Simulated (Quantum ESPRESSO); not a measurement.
Write the native input for Quantum ESPRESSO 7.5 that does the following.

```yaml
Task: band structure
Functional: PBE
Potentials_or_basis: PseudoDojo 0.4.1 SR PBE standard
Cutoff: 1143 eV
Density_cutoff: 4572 eV
k_mesh: 7 × 7 × 7
Occupations: fermi-dirac, width 0.05 eV
Spin: no spin polarisation
Mixing_beta: 0.5
Most_SCF_iterations: 120
SCF_threshold: 6e-10 Ry
```

In2Pt (Damiaoite):

```
Pt In
1.0
     0.00000    3.18200    3.18200
     3.18200    0.00000    3.18200
     3.18200    3.18200    0.00000
Pt In
1 2
Direct
  0.00000 0.00000 0.00000
  0.75000 0.75000 0.75000
  0.25000 0.25000 0.25000
```

One way to write it, as run:

pw.in

```
&CONTROL
  calculation = 'scf'
  prefix = 'pwscf'
  outdir = './tmp'
  pseudo_dir = './pseudo'
  tprnfor = .true.
  tstress = .true.
  disk_io = 'low'
/
&SYSTEM
  ibrav = 0
  nat = 3
  ntyp = 2
  ecutwfc = 84
  nbnd = 31
  occupations = 'smearing'
  smearing = 'fd'
  degauss = 0.00367493
/
&ELECTRONS
  conv_thr = 6d-10
  electron_maxstep = 120
  mixing_beta = 0.5
/
ATOMIC_SPECIES
Pt   195.0840 Pt.upf
In   114.8180 In.upf
CELL_PARAMETERS bohr
   0.0000000000    6.0131085286    6.0131085286
   6.0131085286    0.0000000000    6.0131085286
   6.0131085286    6.0131085286    0.0000000000
ATOMIC_POSITIONS bohr
Pt     0.0000000000    0.0000000000    0.0000000000
In     9.0196627928    9.0196627928    9.0196627928
In     3.0065542643    3.0065542643    3.0065542643
K_POINTS automatic
7 7 7 0 0 0
```

pp_density.in

```
&INPUTPP
  prefix = 'pwscf'
  outdir = './tmp'
  filplot = 'density.dat'
  plot_num = 0
/
&PLOT
  nfile = 1
  filepp(1) = 'density.dat'
  iflag = 3
  output_format = 6
  fileout = 'density.cube'
/
```

pp_potential.in

```
&INPUTPP
  prefix = 'pwscf'
  outdir = './tmp'
  filplot = 'potential.dat'
  plot_num = 11
/
&PLOT
  nfile = 1
  filepp(1) = 'potential.dat'
  iflag = 3
  output_format = 6
  fileout = 'potential.cube'
/
```

pp_elf.in

```
&INPUTPP
  prefix = 'pwscf'
  outdir = './tmp'
  filplot = 'elf.dat'
  plot_num = 8
/
&PLOT
  nfile = 1
  filepp(1) = 'elf.dat'
  iflag = 3
  output_format = 6
  fileout = 'elf.cube'
/
```

bands.in

```
&CONTROL
  calculation = 'bands'
  prefix = 'pwscf'
  outdir = './tmp'
  pseudo_dir = './pseudo'
  disk_io = 'low'
  verbosity = 'high'
/
&SYSTEM
  ibrav = 0
  nat = 3
  ntyp = 2
  ecutwfc = 84
  nbnd = 31
  occupations = 'smearing'
  smearing = 'fd'
  degauss = 0.00367493
/
&ELECTRONS
  conv_thr = 1d-08
  electron_maxstep = 120
  mixing_beta = 0.5
  diago_full_acc = .true.
  startingwfc = 'random'
/
ATOMIC_SPECIES
Pt   195.0840 Pt.upf
In   114.8180 In.upf
CELL_PARAMETERS bohr
   0.0000000000    6.0131085286    6.0131085286
   6.0131085286    0.0000000000    6.0131085286
   6.0131085286    6.0131085286    0.0000000000
ATOMIC_POSITIONS bohr
Pt     0.0000000000    0.0000000000    0.0000000000
In     9.0196627928    9.0196627928    9.0196627928
In     3.0065542643    3.0065542643    3.0065542643
K_POINTS crystal
60
 0.0000000000  0.0000000000  0.0000000000 1
 0.0625000000  0.0000000000  0.0625000000 1
 0.1250000000  0.0000000000  0.1250000000 1
 0.1875000000  0.0000000000  0.1875000000 1
 0.2500000000  0.0000000000  0.2500000000 1
 0.3125000000  0.0000000000  0.3125000000 1
 0.3750000000  0.0000000000  0.3750000000 1
 0.4375000000  0.0000000000  0.4375000000 1
 0.5000000000  0.0000000000  0.5000000000 1
 0.5000000000  0.0625000000  0.5625000000 1
 0.5000000000  0.1250000000  0.6250000000 1
 0.5000000000  0.1875000000  0.6875000000 1
 0.5000000000  0.2500000000  0.7500000000 1
 0.4375000000  0.3125000000  0.7500000000 1
 0.3750000000  0.3750000000  0.7500000000 1
 0.3375000000  0.3375000000  0.6750000000 1
 0.3000000000  0.3000000000  0.6000000000 1
 0.2625000000  0.2625000000  0.5250000000 1
 0.2250000000  0.2250000000  0.4500000000 1
 0.1875000000  0.1875000000  0.3750000000 1
 0.1500000000  0.1500000000  0.3000000000 1
 0.1125000000  0.1125000000  0.2250000000 1
 0.0750000000  0.0750000000  0.1500000000 1
 0.0375000000  0.0375000000  0.0750000000 1
 0.0000000000  0.0000000000  0.0000000000 1
 0.0625000000  0.0625000000  0.0625000000 1
 0.1250000000  0.1250000000  0.1250000000 1
 0.1875000000  0.1875000000  0.1875000000 1
 0.2500000000  0.2500000000  0.2500000000 1
 0.3125000000  0.3125000000  0.3125000000 1
 0.3750000000  0.3750000000  0.3750000000 1
 0.4375000000  0.4375000000  0.4375000000 1
 0.5000000000  0.5000000000  0.5000000000 1
 0.5250000000  0.4500000000  0.5250000000 1
 0.5500000000  0.4000000000  0.5500000000 1
 0.5750000000  0.3500000000  0.5750000000 1
 0.6000000000  0.3000000000  0.6000000000 1
 0.6250000000  0.2500000000  0.6250000000 1
 0.5833333333  0.2500000000  0.6666666667 1
 0.5416666667  0.2500000000  0.7083333333 1
 0.5000000000  0.2500000000  0.7500000000 1
 0.5000000000  0.2857142857  0.7142857143 1
 0.5000000000  0.3214285714  0.6785714286 1
 0.5000000000  0.3571428571  0.6428571429 1
 0.5000000000  0.3928571429  0.6071428571 1
 0.5000000000  0.4285714286  0.5714285714 1
 0.5000000000  0.4642857143  0.5357142857 1
 0.5000000000  0.5000000000  0.5000000000 1
 0.4821428571  0.4821428571  0.5357142857 1
 0.4642857143  0.4642857143  0.5714285714 1
 0.4464285714  0.4464285714  0.6071428571 1
 0.4285714286  0.4285714286  0.6428571429 1
 0.4107142857  0.4107142857  0.6785714286 1
 0.3928571429  0.3928571429  0.7142857143 1
 0.3750000000  0.3750000000  0.7500000000 1
 0.6250000000  0.2500000000  0.6250000000 1
 0.5937500000  0.1875000000  0.5937500000 1
 0.5625000000  0.1250000000  0.5625000000 1
 0.5312500000  0.0625000000  0.5312500000 1
 0.5000000000  0.0000000000  0.5000000000 1
```

Potentials or basis: PseudoDojo 0.4.1 SR PBE standard.

Launch:

```console
$ OMP_NUM_THREADS=1 pw.x -in pw.in > pw.out
$ OMP_NUM_THREADS=1 pp.x -in pp_density.in > pp_density.out
$ OMP_NUM_THREADS=1 pp.x -in pp_potential.in > pp_potential.out
$ OMP_NUM_THREADS=1 pp.x -in pp_elf.in > pp_elf.out
$ OMP_NUM_THREADS=1 pw.x -in bands.in > bands.out
```

Results of the run:

```yaml
Pressure: 5.7 GPa
Band_gap_on_the_k_mesh: none (metal or under the smearing width)
```

Caveat: spin-orbit coupling is left out, which moves the levels of the heavy elements.

Wall time 5.3 min on 1 thread of Arm Neoverse V1, on a shared host, peak memory 0.21 GiB.
